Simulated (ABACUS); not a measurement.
Crystal: WN2.

```xyz
3
Lattice="1.4450 0.8343 5.4667 -1.4450 0.8343 5.4667 0.0000 -1.6685 5.4667" Properties=species:S:1:pos:R:3 pbc="T T T"
W     0.0000    0.0000    0.0000
N     0.0000    0.0000   13.4972
N     0.0000    0.0000    2.9028
```

| Quantity | Value |
| --- | --- |
| Program | ABACUS 3.10.1 |
| Task | single point |
| Functional | PBE |
| Potentials or basis | PseudoDojo NC SR 0.4.1 PBE standard |
| Cutoff | 1143 eV |
| Density cutoff | 4572 eV |
| Basis | plane waves |
| k mesh | 11 × 11 × 11 |
| Occupations | fermi-dirac, width 0.05 eV |
| Spin | no spin polarisation |

On this cell: pressure -18.6 GPa; largest force 0.371 eV/Å; band gap on the k mesh none (metal or under the smearing width).

The same run follows on a disturbed copy (atoms moved at random, drawn with an rms of 0.05 Å):

```
W N
1.0
     1.44500    0.83427    5.46667
    -1.44500    0.83427    5.46667
     0.00000   -1.66854    5.46667
W N
1 2
Cartesian
  -0.0067 0.0116 -0.0476
  -0.0074 0.0210 13.4900
  -0.0006 -0.0423 2.8945
```

What changes?

The energy (extrapolated to zero smearing) moves by -6.1 meV/atom; pressure -18.8 GPa; largest force 0.780 eV/Å; band gap on the k mesh none (metal or under the smearing width).

Forces in eV/Å, atoms in the order of the input:
```
W   -0.002  0.028 -0.338
N    0.010  0.451 -0.277
N   -0.007 -0.479  0.615
```

Stress tensor (GPa, compression positive):
```
-16.28  -0.36  -0.02
 -0.36 -24.35  -0.37
 -0.02  -0.37 -15.62
```

Caveats: so large a pressure means that the cell lies far from this level's equilibrium, or that cutoff or potentials fall short (some runs).

Run times: of two timed runs behind this (PBE single point; inputs of 3 atoms), the shorter took 74 s of wall time and the longer 5.6 min, on 4 MPI ranks of Intel Xeon Platinum 8488C (Sapphire Rapids). Launch command: `OMP_NUM_THREADS=1 mpirun -np 4 abacus > log`. The hosts were shared with other jobs, which can slow a run.
